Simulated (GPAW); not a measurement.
## CsGeBr3 in GPAW: convergence with bands over the usual count

Input of the first run (bands over the usual count 0.72); the others differ in this setting and in those tied to it:

run.py

```python
from ase import Atoms
from ase.dft.bandgap import bandgap
from ase.io import write
from ase.units import GPa
from gpaw import GPAW, PW

atoms = Atoms(['Cs', 'Br', 'Br', 'Br', 'Ge'],
              cell=[[5.53332714, 0.0, 0.0],
                    [0.0, 5.53332714, 0.0],
                    [0.0, 0.0, 5.53332714]],
              scaled_positions=[[0.0, 0.0, 0.0],
                                [0.0, 0.5, 0.5],
                                [0.5, 0.0, 0.5],
                                [0.5, 0.5, 0.0],
                                [0.5, 0.5, 0.5]],
              pbc=True)

calc = GPAW(mode=PW(600),
            xc='PBE',
            kpts={'size': (5, 5, 5), 'gamma': True},
            occupations={'name': 'fermi-dirac', 'width': 0.05},
            nbands=22,
            convergence={'density': 1e-05, 'energy': 1e-05},
            maxiter=100,
            txt='gpaw.txt')
atoms.calc = calc
energy = atoms.get_potential_energy()
forces = atoms.get_forces()
stress = atoms.get_stress()
calc.write('gs.gpw')
write('result.traj', atoms)
print(f'Energy: {energy:.6f} eV')
print('Forces (eV/A):')
print(forces.round(4))
print('Stress (GPa):', (stress / GPa).round(3))
print('Fermi level:', round(calc.get_fermi_level(), 4), 'eV')
print(f'Gap: {bandgap(calc)[0]:.4f} eV, direct: {bandgap(calc, direct=True)[0]:.4f} eV')
```

Potentials or basis: GPAW PAW data sets (gpaw-data 1.2.1), pw.

The run is started by

```sh
$ OMP_NUM_THREADS=1 python run.py
```

The cell comes from a database or a generator and needn't be the stable form of this composition.

Hardware: 1 thread of Intel(R) Xeon(R) Platinum 8488C (Sapphire Rapids), with other jobs on the host.

| bands over the usual count | energy less the tightest run, at zero smearing (meV/atom) | SCF cycles | CPU time (s) | peak memory (GiB) |
| --- | --- | --- | --- | --- |
| 0.72 | 0.00 | 9 | 25 | 0.22 |
| 0.8 | 0.00 | 9 | 26 | 0.22 |
| 0.9 | 0.00 | 9 | 27 | 0.23 |
| 1 | 0.00 | 9 | 31 | 0.23 |
| 1.3 | 0.00 | 9 | 35 | 0.24 |
| 1.7 | 0.00 | 9 | 40 | 0.25 |
| 2.5 | 0.00 | 10 | 71 | 0.28 |

Against the tightest run, the energy stays within 1 meV/atom from 0.72 on. The tightest run that finished is the yardstick and may itself not be fully converged.

Caveat, for the tightest run too: spin-orbit coupling is left out, which moves the levels of the heavy elements; an odd mesh through Γ misses points on the zone boundary, where band edges often lie.
